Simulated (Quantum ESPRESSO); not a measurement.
# MnSe (Fm-3m) in Quantum ESPRESSO: a series of runs

One crystal, MnSe, is run at these levels: PBEsol, LDA; tasks: band structure, single point, equation of state.

All numbers are computed with Quantum ESPRESSO 7.5; they aren't measurements. Logs are shortened: lines on timing, memory, paths and dates and some standing lists are left out, and cuts for length are marked.

## Step 1: The structure

Symmetry: Fm-3m, No. 225, cubic system. Conventional cell: a = 5.469 Å, b = 5.469 Å, c = 5.469 Å, α = 90.00°, β = 90.00°, γ = 90.00°. Around Se (site symmetry m-3m) lie 6 Mn at 2.73 Å. Mn (site symmetry m-3m) is surrounded by 6 Se at 2.73 Å.

The cell is a database's computed one.

## Step 2: Band structure, PBEsol, collinear spin, ferromagnetic start

The input, pw.in:

```
&CONTROL
  calculation = 'scf'
  prefix = 'pwscf'
  outdir = './tmp'
  pseudo_dir = './pseudo'
  tprnfor = .true.
  tstress = .true.
  disk_io = 'low'
/
&SYSTEM
  ibrav = 0
  nat = 2
  ntyp = 2
  ecutwfc = 45
  ecutrho = 360
  nbnd = 20
  occupations = 'smearing'
  smearing = 'fd'
  degauss = 0.00367493
  nspin = 2
  starting_magnetization(1) = 0
  starting_magnetization(2) = 0.2667
/
&ELECTRONS
  conv_thr = 4d-10
  electron_maxstep = 120
  mixing_beta = 0.3
/
ATOMIC_SPECIES
Se    78.9710 se_pbesol_v1.uspp.F.UPF
Mn    54.9380 mn_pbesol_v1.5.uspp.F.UPF
CELL_PARAMETERS angstrom
   0.0000000000    2.7342916492    2.7342916492
   2.7342916492    0.0000000000    2.7342916492
   2.7342916492    2.7342916492    0.0000000000
ATOMIC_POSITIONS crystal
Se     0.5000000000    0.5000000000    0.5000000000
Mn     0.0000000000    0.0000000000    0.0000000000
K_POINTS automatic
8 8 8 0 0 0
```

The input, bands.in:

```
&CONTROL
  calculation = 'bands'
  prefix = 'pwscf'
  outdir = './tmp'
  pseudo_dir = './pseudo'
  disk_io = 'low'
  verbosity = 'high'
/
&SYSTEM
  ibrav = 0
  nat = 2
  ntyp = 2
  ecutwfc = 45
  ecutrho = 360
  nbnd = 20
  occupations = 'smearing'
  smearing = 'fd'
  degauss = 0.00367493
  nspin = 2
  starting_magnetization(1) = 0
  starting_magnetization(2) = 0.2667
/
&ELECTRONS
  conv_thr = 1d-08
  electron_maxstep = 120
  mixing_beta = 0.3
  diago_full_acc = .true.
  startingwfc = 'random'
/
ATOMIC_SPECIES
Se    78.9710 se_pbesol_v1.uspp.F.UPF
Mn    54.9380 mn_pbesol_v1.5.uspp.F.UPF
CELL_PARAMETERS angstrom
   0.0000000000    2.7342916492    2.7342916492
   2.7342916492    0.0000000000    2.7342916492
   2.7342916492    2.7342916492    0.0000000000
ATOMIC_POSITIONS crystal
Se     0.5000000000    0.5000000000    0.5000000000
Mn     0.0000000000    0.0000000000    0.0000000000
K_POINTS crystal
60
 0.0000000000  0.0000000000  0.0000000000 1
 0.0625000000  0.0000000000  0.0625000000 1
 0.1250000000  0.0000000000  0.1250000000 1
 0.1875000000  0.0000000000  0.1875000000 1
 0.2500000000  0.0000000000  0.2500000000 1
 0.3125000000  0.0000000000  0.3125000000 1
 0.3750000000  0.0000000000  0.3750000000 1
 0.4375000000  0.0000000000  0.4375000000 1
 0.5000000000  0.0000000000  0.5000000000 1
 0.5000000000  0.0625000000  0.5625000000 1
 0.5000000000  0.1250000000  0.6250000000 1
 0.5000000000  0.1875000000  0.6875000000 1
 0.5000000000  0.2500000000  0.7500000000 1
 0.4375000000  0.3125000000  0.7500000000 1
 0.3750000000  0.3750000000  0.7500000000 1
 0.3375000000  0.3375000000  0.6750000000 1
 0.3000000000  0.3000000000  0.6000000000 1
 0.2625000000  0.2625000000  0.5250000000 1
 0.2250000000  0.2250000000  0.4500000000 1
 0.1875000000  0.1875000000  0.3750000000 1
 0.1500000000  0.1500000000  0.3000000000 1
 0.1125000000  0.1125000000  0.2250000000 1
 0.0750000000  0.0750000000  0.1500000000 1
 0.0375000000  0.0375000000  0.0750000000 1
 0.0000000000  0.0000000000  0.0000000000 1
 0.0625000000  0.0625000000  0.0625000000 1
 0.1250000000  0.1250000000  0.1250000000 1
 0.1875000000  0.1875000000  0.1875000000 1
 0.2500000000  0.2500000000  0.2500000000 1
 0.3125000000  0.3125000000  0.3125000000 1
 0.3750000000  0.3750000000  0.3750000000 1
 0.4375000000  0.4375000000  0.4375000000 1
 0.5000000000  0.5000000000  0.5000000000 1
 0.5250000000  0.4500000000  0.5250000000 1
 0.5500000000  0.4000000000  0.5500000000 1
 0.5750000000  0.3500000000  0.5750000000 1
 0.6000000000  0.3000000000  0.6000000000 1
 0.6250000000  0.2500000000  0.6250000000 1
 0.5833333333  0.2500000000  0.6666666667 1
 0.5416666667  0.2500000000  0.7083333333 1
 0.5000000000  0.2500000000  0.7500000000 1
 0.5000000000  0.2857142857  0.7142857143 1
 0.5000000000  0.3214285714  0.6785714286 1
 0.5000000000  0.3571428571  0.6428571429 1
 0.5000000000  0.3928571429  0.6071428571 1
 0.5000000000  0.4285714286  0.5714285714 1
 0.5000000000  0.4642857143  0.5357142857 1
 0.5000000000  0.5000000000  0.5000000000 1
 0.4821428571  0.4821428571  0.5357142857 1
 0.4642857143  0.4642857143  0.5714285714 1
 0.4464285714  0.4464285714  0.6071428571 1
 0.4285714286  0.4285714286  0.6428571429 1
 0.4107142857  0.4107142857  0.6785714286 1
 0.3928571429  0.3928571429  0.7142857143 1
 0.3750000000  0.3750000000  0.7500000000 1
 0.6250000000  0.2500000000  0.6250000000 1
 0.5937500000  0.1875000000  0.5937500000 1
 0.5625000000  0.1250000000  0.5625000000 1
 0.5312500000  0.0625000000  0.5312500000 1
 0.5000000000  0.0000000000  0.5000000000 1
```

Potentials or basis: GBRV 1.5 PBEsol.

The run is started by

```bash
> OMP_NUM_THREADS=1 mpirun -n 2 pw.x -nk 2 -in pw.in > pw.out
> OMP_NUM_THREADS=1 mpirun -n 2 pw.x -nk 2 -in bands.in > bands.out
```

pw.out:

```text
This program is part of the open-source Quantum ESPRESSO suite
     for quantum simulation of materials; please cite
[... 13 lines left out ...]
     --------------------
     sticks:   dense  smooth     PW     G-vecs:    dense   smooth      PW
     Sum        1333     661    199                31879    11191    1917

     Using Slab Decomposition

     bravais-lattice index     =            0
     lattice parameter (alat)  =       7.3073  a.u.
     unit-cell volume          =     275.9060 (a.u.)^3
     number of atoms/cell      =            2
     number of atomic types    =            2
     number of electrons       =        21.00
     number of Kohn-Sham states=           20
     kinetic-energy cutoff     =      45.0000  Ry
     charge density cutoff     =     360.0000  Ry
     scf convergence threshold =      4.0E-10
     mixing beta               =       0.3000
     number of iterations used =            8  plain     mixing
     Exchange-correlation= SLA  PW   PSX  PSC
                           (   1   4  10   8   0   0   0)

     celldm(1)=   7.307330  celldm(2)=   0.000000  celldm(3)=   0.000000
     celldm(4)=   0.000000  celldm(5)=   0.000000  celldm(6)=   0.000000

     crystal axes: (cart. coord. in units of alat)
               a(1) = (   0.000000   0.707107   0.707107 )
               a(2) = (   0.707107   0.000000   0.707107 )
               a(3) = (   0.707107   0.707107   0.000000 )

     reciprocal axes: (cart. coord. in units 2 pi/alat)
               b(1) = ( -0.707107  0.707107  0.707107 )
               b(2) = (  0.707107 -0.707107  0.707107 )
               b(3) = (  0.707107  0.707107 -0.707107 )

     PseudoPot. # 1 for Se read from file:
     se_pbesol_v1.uspp.F.UPF
     Pseudo is Ultrasoft + core correction, Zval =  6.0
     Generated by new atomic code, or converted to UPF format
     Using radial grid of  877 points,  6 beta functions with:
                l(1) =   0
                l(2) =   0
                l(3) =   1
                l(4) =   1
                l(5) =   2
                l(6) =   2
     Q(r) pseudized with  8 coefficients,  rinner =    1.300   1.300   1.300
                                                       1.300   1.300

     PseudoPot. # 2 for Mn read from file:
     mn_pbesol_v1.5.uspp.F.UPF
     Pseudo is Ultrasoft + core correction, Zval = 15.0
     Generated by new atomic code, or converted to UPF format
     Using radial grid of  859 points,  6 beta functions with:
                l(1) =   0
                l(2) =   0
                l(3) =   1
                l(4) =   1
                l(5) =   2
                l(6) =   2
     Q(r) pseudized with  8 coefficients,  rinner =    0.950   0.950   0.950
                                                       0.950   0.950

     atomic species   valence    mass     pseudopotential
     Se                6.00    78.97100     Se( 1.00)
     Mn               15.00    54.93800     Mn( 1.00)

     Starting magnetic structure
     atomic species   magnetization
     Se              0.000
     Mn              0.267

     48 Sym. Ops., with inversion, found

   Cartesian axes

     site n.     atom                  positions (alat units)
         1        Se     tau(   1) = (   0.7071068   0.7071068   0.7071068  )
         2        Mn     tau(   2) = (   0.0000000   0.0000000   0.0000000  )

     number of k points=    29  Fermi-Dirac smearing, width (Ry)=  0.0037
                       cart. coord. in units 2pi/alat
        k(    1) = (   0.0000000   0.0000000   0.0000000), wk =   0.0019531
        k(    2) = (   0.0883883   0.0883883  -0.0883883), wk =   0.0156250
        k(    3) = (   0.1767767   0.1767767  -0.1767767), wk =   0.0156250
        k(    4) = (   0.2651650   0.2651650  -0.2651650), wk =   0.0156250
        k(    5) = (  -0.3535534  -0.3535534   0.3535534), wk =   0.0078125
        k(    6) = (   0.1767767   0.0000000   0.0000000), wk =   0.0117188
[... 21 lines left out ...]
        k(   28) = (  -0.7071068   0.1767767  -0.0000000), wk =   0.0234375
        k(   29) = (  -0.7071068   0.3535534   0.0000000), wk =   0.0117188

     Dense  grid:    31879 G-vectors     FFT dimensions: (  45,  45,  45)

     Smooth grid:    11191 G-vectors     FFT dimensions: (  32,  32,  32)

     Check: negative core charge=   -0.000008
     Generating pointlists ...
     new r_m :   0.2917 (alat units)  2.1314 (a.u.) for type    1
     new r_m :   0.2917 (alat units)  2.1314 (a.u.) for type    2

     Initial potential from superposition of free atoms

     starting charge      20.4999, renormalised to      21.0000
     Starting wfcs are   17 randomized atomic wfcs +    3 random wfcs

     Self-consistent Calculation

     iteration #  1     ecut=    45.00 Ry     beta= 0.30
     Davidson diagonalization with overlap
     ethr =  1.00E-02,  avg # of iterations =  5.7

     total energy              =    -254.22233250 Ry
     estimated scf accuracy    <       0.70201191 Ry

     total magnetization       =     4.53 Bohr mag/cell
     absolute magnetization    =     4.53 Bohr mag/cell
[... 129 lines left out ...]
     iteration # 13     ecut=    45.00 Ry     beta= 0.30
     Davidson diagonalization with overlap
     ethr =  2.12E-12,  avg # of iterations =  2.9

     negative rho (up, down):  0.000E+00 2.345E-04

     Magnetic moment per site  (integrated on atomic sphere of radius R)
     atom   1 (R=0.292)  charge=  4.3619  magn=  0.0999
     atom   2 (R=0.292)  charge= 13.3688  magn=  4.2726

     End of self-consistent calculation

 ------ SPIN UP ------------

          k = 0.0000 0.0000 0.0000 (  1411 PWs)   bands (ev):

   -72.5055 -41.3646 -41.3646 -41.3646  -5.1153   5.9170   5.9170   5.9170
     5.9934   5.9934   7.8745   7.8745   7.8745  10.1798  17.5311  17.5311
    17.5311  18.6940  19.5825  19.5825

          k = 0.0884 0.0884-0.0884 (  1411 PWs)   bands (ev):

   -72.5054 -41.3652 -41.3647 -41.3647  -4.9792   5.6371   5.6924   5.6924
     5.9823   5.9823   6.9558   8.2232   8.2232  11.3156  16.3075  17.2577
    17.2577  18.6140  18.6140  19.0794
[... 103 lines left out ...]
          k = 0.0000-0.5303 0.5303 (  1408 PWs)   bands (ev):

   -72.5052 -41.3678 -41.3671 -41.3659  -3.7868   4.0246   4.1032   5.0991
     6.1557   6.3643   6.6122   6.8398   7.8691  11.2027  15.3001  17.6871
    17.8129  19.2172  21.5233  24.9722

          k =-0.7071 0.0000 0.0000 (  1388 PWs)   bands (ev):

   -72.5052 -41.3684 -41.3662 -41.3662  -3.8363   3.7248   5.5082   6.1514
     6.1514   6.1881   6.4249   6.4249   6.7897   9.4780  14.2650  19.4651
    20.2771  20.2771  23.7342  24.3078

          k = 0.3536 0.1768 0.0000 (  1395 PWs)   bands (ev):

   -72.5053 -41.3670 -41.3657 -41.3651  -4.3588   3.9259   5.1337   5.2536
     6.0562   6.2477   6.8386   7.3848   8.8818  13.0424  14.4023  15.3255
    16.9869  18.3693  21.9605  21.9871
[... 25 lines left out ...]
          k = 0.0000-0.3536 0.5303 (  1400 PWs)   bands (ev):

   -72.5052 -41.3676 -41.3670 -41.3657  -3.8285   3.6051   4.4427   4.8035
     6.3002   6.3414   6.7973   6.7991   8.1461  12.9426  14.4669  16.3008
    17.1012  20.4684  20.6103  24.2050

          k =-0.7071 0.1768-0.0000 (  1406 PWs)   bands (ev):

   -72.5052 -41.3681 -41.3665 -41.3662  -3.7958   3.8803   4.9976   5.0005
     6.4251   6.4355   6.4797   6.6161   6.9683  10.8485  14.8098  17.8285
    18.3732  20.7094  23.0294  24.3148

          k =-0.7071 0.3536 0.0000 (  1424 PWs)   bands (ev):

   -72.5052 -41.3673 -41.3673 -41.3663  -3.7541   4.3312   4.3312   4.4594
     6.4252   6.5558   6.5558   6.6499   7.0377  13.0328  15.1145  16.3485
    16.3485  21.7820  21.7820  24.3219

 ------ SPIN DOWN ----------

          k = 0.0000 0.0000 0.0000 (  1411 PWs)   bands (ev):

   -67.7514 -36.7124 -36.7124 -36.7124  -4.8761   8.0766   8.0766   8.0766
     9.6386   9.6386   9.6386   9.7038   9.7038  11.1920  18.5905  18.5905
    18.5905  18.9063  21.1099  21.1099

          k = 0.0884 0.0884-0.0884 (  1411 PWs)   bands (ev):

   -67.7514 -36.7133 -36.7125 -36.7125  -4.7474   6.8701   7.6300   7.6300
     9.7455   9.7455   9.8089  10.2452  10.2452  12.2299  17.1965  18.3433
    18.3433  19.8781  19.8781  19.9758
[... 103 lines left out ...]
          k = 0.0000-0.5303 0.5303 (  1408 PWs)   bands (ev):

   -67.7510 -36.7168 -36.7159 -36.7141  -3.6108   4.4923   4.8479   6.3396
     9.5845  10.5283  10.5817  10.6642  10.8395  12.7151  16.2370  18.2039
    18.8421  20.4007  21.9159  26.0420

          k =-0.7071 0.0000 0.0000 (  1388 PWs)   bands (ev):

   -67.7510 -36.7177 -36.7146 -36.7146  -3.6434   4.0819   6.4562   6.4562
     8.6703  10.0590  10.6415  10.6426  10.6426  11.0884  15.8234  19.9170
    21.3844  21.3844  24.4435  24.6848

          k = 0.3536 0.1768 0.0000 (  1395 PWs)   bands (ev):

   -67.7512 -36.7157 -36.7138 -36.7131  -4.1611   4.7525   6.4372   6.6882
     9.6746  10.0854  10.4949  10.5611  11.4587  14.4382  15.1716  16.2458
    18.1053  19.1645  22.6672  23.0590
[... 25 lines left out ...]
          k = 0.0000-0.3536 0.5303 (  1400 PWs)   bands (ev):

   -67.7511 -36.7166 -36.7157 -36.7139  -3.6578   4.3210   5.0837   6.0977
    10.2279  10.2492  10.4310  10.6628  11.1716  14.3526  15.4304  16.8803
    17.9602  21.0851  21.6248  25.3818

          k =-0.7071 0.1768-0.0000 (  1406 PWs)   bands (ev):

   -67.7510 -36.7173 -36.7151 -36.7147  -3.6118   4.2896   5.8054   5.8963
     9.3788  10.2344  10.5849  10.6431  10.6491  12.3041  16.0261  18.7797
    18.9881  21.8256  23.6012  24.4327

          k =-0.7071 0.3536 0.0000 (  1424 PWs)   bands (ev):

   -67.7510 -36.7162 -36.7162 -36.7147  -3.5796   4.8960   4.8960   5.4722
    10.2423  10.2423  10.3171  10.6035  10.6436  14.5713  16.1750  16.9865
    16.9865  22.7710  22.7710  24.4219

     the Fermi energy is     9.3971 ev

!    total energy              =    -254.41564495 Ry
     estimated scf accuracy    <          1.1E-11 Ry
     smearing contrib. (-TS)   =      -0.00043328 Ry
     internal energy E=F+TS    =    -254.41521168 Ry

     The total energy is F=E-TS. E is the sum of the following terms:
     one-electron contribution =    -141.50407751 Ry
     hartree contribution      =      77.71064312 Ry
     xc contribution           =     -55.84491347 Ry
     ewald contribution        =    -134.77686382 Ry

     total magnetization       =     4.70 Bohr mag/cell
     absolute magnetization    =     4.70 Bohr mag/cell

     convergence has been achieved in  13 iterations

     negative rho (up, down):  0.000E+00 2.345E-04

     Forces acting on atoms (cartesian axes, Ry/au):

     atom    1 type  1   force =     0.00000000    0.00000000    0.00000000
     atom    2 type  2   force =    -0.00000000   -0.00000000   -0.00000000

     Total force =     0.000000     Total SCF correction =     0.000000

     Computing stress (Cartesian axis) and pressure

     negative rho (up, down):  0.000E+00 2.345E-04
          total   stress  (Ry/bohr**3)                   (kbar)     P=      -62.18
  -0.00042269   0.00000000   0.00000000          -62.18        0.00        0.00
   0.00000000  -0.00042269   0.00000000            0.00      -62.18        0.00
   0.00000000   0.00000000  -0.00042269            0.00        0.00      -62.18

=------------------------------------------------------------------------------=
   JOB DONE.
=------------------------------------------------------------------------------=
```

Wall time 57 s (2 MPI ranks of Intel Xeon Platinum 8488C (Sapphire Rapids), shared host); peak memory 0.26 GiB.

Results:

| Quantity | Value |
| --- | --- |
| Free energy | -3461.5012 eV |
| Pressure | -6.2 GPa |
| Band gap on the k mesh | none (metal or under the smearing width) |
| Net moment | 4.70 μB per cell |
| Absolute moment | 4.70 μB per cell |
| Site moments | Se +0.10; Mn +4.27 μB |
| Valence electrons inside the program's atomic spheres | Se 4.36; Mn 13.37 |

Levels at the corners of the path, in eV from the Fermi level:
Spin up:
| point | band 10 | band 11 | band 12 | band 13 | band 14 | band 15 | band 16 | band 17 |
| --- | --- | --- | --- | --- | --- | --- | --- | --- |
| Γ | -3.40 | -1.52 | -1.52 | -1.52 | 0.78 | 8.13 | 8.13 | 8.13 |
| X | -3.21 | -2.97 | -2.97 | -2.61 | 0.08 | 4.87 | 10.07 | 10.88 |
| W | -2.84 | -2.84 | -2.75 | -2.36 | 3.64 | 5.72 | 6.95 | 6.95 |
| K | -3.03 | -2.78 | -2.56 | -1.53 | 1.81 | 5.90 | 8.29 | 8.42 |
| Γ | -3.40 | -1.52 | -1.52 | -1.52 | 0.78 | 8.13 | 8.13 | 8.13 |
| L | -3.09 | -2.77 | 0.30 | 0.30 | 2.32 | 4.81 | 4.81 | 7.55 |
| U | -3.03 | -2.78 | -2.56 | -1.53 | 1.81 | 5.90 | 8.29 | 8.42 |
| W | -2.84 | -2.84 | -2.75 | -2.36 | 3.64 | 5.72 | 6.95 | 6.95 |
| L | -3.09 | -2.77 | 0.30 | 0.30 | 2.32 | 4.81 | 4.81 | 7.55 |
| K | -3.03 | -2.78 | -2.56 | -1.53 | 1.81 | 5.90 | 8.29 | 8.42 |
| U | -3.03 | -2.78 | -2.56 | -1.53 | 1.81 | 5.90 | 8.29 | 8.42 |
| X | -3.21 | -2.97 | -2.97 | -2.61 | 0.08 | 4.87 | 10.07 | 10.88 |
Spin down:
```
point  band 6  band 7  band 8  band 9  band 10  band 11
    Γ   -1.32   -1.32   -1.32    0.24     0.24     0.24
    X   -5.32   -2.94   -2.94   -0.73     0.66     1.24
    W   -4.50   -4.50   -3.92    0.85     0.85     0.92
    K   -4.90   -4.55   -3.06    0.19     1.13     1.18
    Γ   -1.32   -1.32   -1.32    0.24     0.24     0.24
    L   -6.12   -3.01   -3.01    1.03     1.03     1.18
    U   -4.90   -4.55   -3.06    0.19     1.13     1.18
    W   -4.50   -4.50   -3.92    0.85     0.85     0.92
    L   -6.12   -3.01   -3.01    1.03     1.03     1.18
    K   -4.90   -4.55   -3.06    0.19     1.13     1.18
    U   -4.90   -4.55   -3.06    0.19     1.13     1.18
    X   -5.32   -2.94   -2.94   -0.73     0.66     1.24
```

Caveat: a cell with one magnetic atom can't hold antiferromagnetic order, which such compounds often take; semilocal functionals often make such compounds metallic where correlation or magnetic order opens a gap, which also shifts bond lengths.

## Step 3: Single point, LDA, collinear spin, ferromagnetic start, 19.22 Å³/atom

Changes to pw.in since step 2:

```diff
@@ -5,5 +5,4 @@
   pseudo_dir = './pseudo'
-  tprnfor = .true.
   tstress = .true.
-  disk_io = 'low'
+  disk_io = 'nowf'
 /
@@ -29,8 +28,8 @@
 ATOMIC_SPECIES
-Se    78.9710 se_pbesol_v1.uspp.F.UPF
-Mn    54.9380 mn_pbesol_v1.5.uspp.F.UPF
+Se    78.9710 se_lda_v1.uspp.F.UPF
+Mn    54.9380 mn_lda_v1.5.uspp.F.UPF
 CELL_PARAMETERS angstrom
-   0.0000000000    2.7342916492    2.7342916492
-   2.7342916492    0.0000000000    2.7342916492
-   2.7342916492    2.7342916492    0.0000000000
+   0.0000000000    2.6784741167    2.6784741167
+   2.6784741167    0.0000000000    2.6784741167
+   2.6784741167    2.6784741167    0.0000000000
 ATOMIC_POSITIONS crystal
```

Potentials or basis: GBRV 1.5 LDA.

The run is started by

```bash
> OMP_NUM_THREADS=1 mpirun -n 2 pw.x -nk 2 -in pw.in > pw.out
```

Run time: 18 s. Hardware: 2 MPI ranks of Intel Xeon Platinum 8488C (Sapphire Rapids), shared host; peak memory 0.26 GiB.

It converged, with:

```yaml
Free_energy: -3461.1005 eV
Pressure: -6.7 GPa
Band_gap_on_the_k_mesh: none (metal or under the smearing width)
Net_moment: 4.54 μB per cell
Absolute_moment: 4.54 μB per cell
Site_moments: Se +0.12; Mn +4.09 μB
Valence_electrons_inside_the_program's_atomic_spheres: Se 4.25; Mn 13.37
```

Caveat: a cell with one magnetic atom can't hold antiferromagnetic order, which such compounds often take; semilocal functionals often make such compounds metallic where correlation or magnetic order opens a gap, which also shifts bond lengths.

## Step 4: Single point, LDA, collinear spin, ferromagnetic start, 19.62 Å³/atom

Changes to pw.in since step 3:

```diff
@@ -31,5 +31,5 @@
 CELL_PARAMETERS angstrom
-   0.0000000000    2.6784741167    2.6784741167
-   2.6784741167    0.0000000000    2.6784741167
-   2.6784741167    2.6784741167    0.0000000000
+   0.0000000000    2.6973372320    2.6973372320
+   2.6973372320    0.0000000000    2.6973372320
+   2.6973372320    2.6973372320    0.0000000000
 ATOMIC_POSITIONS crystal
```

The run is started by

```bash
> OMP_NUM_THREADS=1 mpirun -n 2 pw.x -nk 2 -in pw.in > pw.out
```

It took 19 s on 2 MPI ranks of Intel Xeon Platinum 8488C (Sapphire Rapids), shared host; peak memory 0.26 GiB.

Results (log left out):

| Quantity | Value |
| --- | --- |
| Free energy | -3461.0649 eV |
| Pressure | -7.6 GPa |
| Band gap on the k mesh | none (metal or under the smearing width) |
| Net moment | 4.59 μB per cell |
| Absolute moment | 4.59 μB per cell |
| Site moments | Se +0.12; Mn +4.13 μB |
| Valence electrons inside the program's atomic spheres | Se 4.29; Mn 13.38 |

Caveat: a cell with one magnetic atom can't hold antiferromagnetic order, which such compounds often take; semilocal functionals often make such compounds metallic where correlation or magnetic order opens a gap, which also shifts bond lengths.

(Continued in part 2 of 2.)
